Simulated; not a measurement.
## TiNi: the effect of functional

The system is TiNi.

```
Ni Ti
1.0
     2.94768    0.00000    0.00000
     0.00000    2.94768    0.00000
     0.00000    0.00000    2.94768
Ni Ti
1 1
Cartesian
  0.0000 0.0000 0.0000
  1.4738 1.4738 1.4738
```

The cell comes from a database or a generator and needn't be the stable form of this composition.

The cell isn't the ideal one: volume scaled by 0.96.

Alike in all runs:

* Program: an electronic-structure code
* Task: single point
* Potentials or basis: built-in PAW
* k mesh: 9 × 9 × 9
* Occupations: fermi-dirac, width 0.05 eV
* Spin: collinear spin, ferromagnetic start
* Starting moments: [1.0, 1.0] μB

```tsv
functional	cutoff	pressure (GPa)	moment (μB)
LDA	420 eV (not typed: the program's choice for these potentials)	-1.9	0.00
PBEsol	420 eV (not typed: the program's choice for these potentials)	4.2	0.00
r2SCAN	500 eV (not typed: the program's choice for these potentials)	?	?
```

Task: What does the run with functional r2SCAN give?

Result: Pressure 8.0 GPa; moment 0.47 μB.

Caveats: the PAW data sets come from PBE, with cores solved anew for the run's functional, which leaves a small shift of forces and pressure; the starting moments weren't kept (some runs); the magnetic or orbital state may not be the lowest (some runs).

Wall-clock times with 2 atoms in the input: LDA single point, 2.1 s; PBEsol single point, 2.8 s; r2SCAN single point, 9.4 s. They ran on 2 threads of Arm Neoverse V1. Each time covers all that its run computed. The hosts were shared, so the times are rough. The program was a development build.
